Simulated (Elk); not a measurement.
BeS: Fourier components of the all-electron density

```
Be S
1.0
     0.00000    2.43515    2.43515
     2.43515    0.00000    2.43515
     2.43515    2.43515    0.00000
Be S
1 1
Direct
  0.00000 0.00000 0.00000
  0.25000 0.25000 0.25000
```

Atom numbers follow the list: Be1, S2.

The cell is the one relaxed in the Materials Project (mp-422), not relaxed further here; entries there can be hypothetical.

Level of theory: DFT, PBE, all-electron APW+lo, Dirac cores, scalar-relativistic bands (Elk 11.2.3 with local patches).

The runs use a Γ-centred 10×10×10 k mesh, Fermi–Dirac smearing of 0.0136 eV, R·Kmax = 8 on the mean sphere radius, lmax = 10, no spin polarisation; local orbitals for empty d or f shells were added to the species files; no run of a second program bears this one out, and levels, gaps and moments can depend on Elk's basis and start.

|F| is in electrons for the cell listed above (2 atoms), for atoms at rest (no thermal factor, no anomalous dispersion); h k l refer to that cell's reciprocal vectors, one member of each set of equal d and |F|.

```csv
h k l,count,d (Å),sin θ/λ (1/Å),F modulus (e)
1 0 0,8,2.8119,0.178,12.16
1 0 1,6,2.4352,0.205,8.96
1 0 -1,12,1.7219,0.290,10.88
2 1 2,24,1.4685,0.340,8.54
0 2 0,8,1.4059,0.356,6.68
2 0 2,6,1.2176,0.411,9.19
0 2 -1,24,1.1173,0.447,7.59
2 -1 1,24,1.0890,0.459,?
3 2 3,24,0.9941,0.503,8.33
3 0 0,8,0.9373,0.533,6.86
1 -2 -2,24,0.9373,0.533,6.87
4 2 2,12,0.8610,0.581,7.61
1 2 -2,48,0.8232,0.607,?
3 3 4,24,0.8117,0.616,4.98
3 0 3,6,0.8117,0.616,4.98
1 3 4,24,0.7701,0.649,6.97
0 4 1,24,0.7427,0.673,5.80
4 2 4,24,0.7342,0.681,4.60
0 0 4,8,0.7030,0.711,6.41
4 0 3,24,0.6820,0.733,5.34
0 3 -2,24,0.6820,0.733,5.34
3 -2 1,24,0.6754,0.740,4.26
2 5 1,48,0.6508,0.768,5.91
1 1 5,24,0.6341,0.789,4.94
4 2 -1,48,0.6341,0.789,4.94
4 0 4,6,0.6088,0.821,5.47
0 2 5,24,0.5950,0.840,4.58
1 5 0,24,0.5906,0.847,3.68
1 4 5,24,0.5906,0.847,3.68
3 0 -3,12,0.5740,0.871,?
```

Question: Fill in the row 2 -1 1.

Answer: |F| = 5.91 e.

Question: Fill in the row 1 2 -2.

Answer: |F| = 6.30 e.

Question: Fill in the row 3 0 -3.

Answer: |F| = 5.07 e.

Question: What is F(000)?

Answer: The number of electrons in the cell, 20.

The Elk run behind this (2 atoms in its input) took 2.4 min of wall time on one thread of Arm Neoverse N1. Command: `OMP_NUM_THREADS=1 elk`. The host was shared, so the time is rough.
